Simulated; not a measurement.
# A family in space group P6_3/mmc

These are results of DFT, PBE, all-electron LAPW, scalar-relativistic, not measurements.

All cells have space group P6_3/mmc and are held fixed (conventional cell and sites). Prototypes and MP cells are computed structures that needn't be known or stable phases of these compounds. Gaps are the smallest over the k mesh and a high-symmetry path; Bader charges come from PAW runs of the same cells. Open d or f shells run without spin or U come out metallic where the real compound may not be. Semilocal functionals give too small gaps and can close them; gaps under 0.4 eV may also close off the mesh. Rows with a moment start ferromagnetic; other orders may lie lower, and can open a gap.

Spin–orbit coupling is left out, though it moves levels of the heavy atoms by tenths of an eV or more.

NiSb: a = 3.94 Å, b = 3.94 Å, c = 5.14 Å, α = 90.00°, β = 90.00°, γ = 120.00°; Ni 2a (0.000 0.000 0.000), Sb 2c (0.333 0.667 0.250); 10×10×7 mesh, smearing 0.05 eV, COD 9008903, reported
MnSb: a = 4.13 Å, b = 4.13 Å, c = 5.80 Å, α = 90.00°, β = 90.00°, γ = 120.00°; Mn 2a (0.000 0.000 0.000), Sb 2c (0.333 0.667 0.250); 9×9×6 mesh, smearing 0.08 eV, COD 1539189, reported
TiSb: a = 4.10 Å, b = 4.10 Å, c = 6.28 Å, α = 90.00°, β = 90.00°, γ = 120.00°; Ti 2a (0.000 0.000 0.000), Sb 2c (0.333 0.667 0.250); 12×12×7 mesh, smearing 0.08 eV, COD 1531830, reported

| compound | P (GPa) | gap (eV) | cell moment (μB) | Bader charges (e) |
| --- | --- | --- | --- | --- |
| NiSb | 2.6 | none | 0.0 | Ni -0.24, Sb +0.24 |
| MnSb | -2.9 | none | 6.6 | Mn +0.46, Sb -0.46 |

Predict the row of TiSb (no spin polarisation).

P (GPa): -2.6, gap (eV): none, Bader charges (e): Ti +1.16, Sb -1.16.

Cost: 6 timed runs behind this (inputs of 4 atoms) needed 34 s to 20 min of wall time each (median 68 s), on one thread (processor not recorded). The program was a development build.
